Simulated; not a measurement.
Ba₂SrP₂O₈: 135Ba nuclear quadrupole resonance

Cell: a Materials Project structure (computed, not necessarily an observed phase), atoms as given.

Space group R-3m:H (No. 166); a = 5.6131, c = 21.0824 Å, γ = 120.00°.

```csv
site,Wyckoff,site symmetry,x,y,z
Ba,6c,3m,0.0000,0.0000,0.2086
Sr,3a,-3m,0.0000,0.0000,0.0000
P,6c,3m,0.0000,0.0000,0.4039
O6,18h,.m,0.3037,0.1518,0.4288
O12,6c,3m,0.0000,0.0000,0.3307
```

One atom of each set is listed; the run and its k-mesh use a cell of 13 atoms with edges of 7.74, 7.74, 7.74 Å.

Computed with an electronic-structure code: DFT, LDA, plane waves and PAW (field gradients read without the response of the frozen cores, which leaves them typically 4 to 6 % off), scalar-relativistic, 420 eV cutoff, Γ-centred 5×5×5 k-points, Fermi–Dirac smearing 0.02 eV.

135Ba: I = 3/2, Q = 153.0 mb (year-2017 value). Static lattice, zero field.

Problem. Predict the zero-field 135Ba lines of each site.

Solution. For I = 3/2 there is one line, ν = (|C_Q|/2)(1 + η²/3)^½.

| site | atoms | V_zz (10²¹ V/m²) | C_Q (MHz) | η | line frequencies (MHz) |
| --- | --- | --- | --- | --- | --- |
| Ba | 2 | -4.12 | -15.2 | 0.00 | 7.62 |

Problem. And for ¹³⁷Ba (I = 3/2, Q = 236.0 mb) on Ba?

Solution. C_Q scales with Q to -23.5 MHz, with lines at 11.7 MHz.

An axis of threefold or higher order runs through Ba, so V_zz lies along it and η is zero.

At this cell the LDA pressure is -8 GPa, so with LDA the cell would shrink if it were relaxed. The largest force is 0.3 eV/Å, so the atoms aren't at the calculated equilibrium and relaxing them would move these values. Without spin–orbit coupling (the program notes it for Ba) the gradients can shift by some per cent, and by up to a factor of two, as the program warns.

The run took 11 s of wall time (11 s of CPU time) and 0.57 GiB at its peak, on 1 thread of AMD EPYC 9R14 (Zen 4) (x86_64; 16 cores open to the job, memory cap 3.0 GiB, no GPU), a shared host with a load of 0.3 a core.
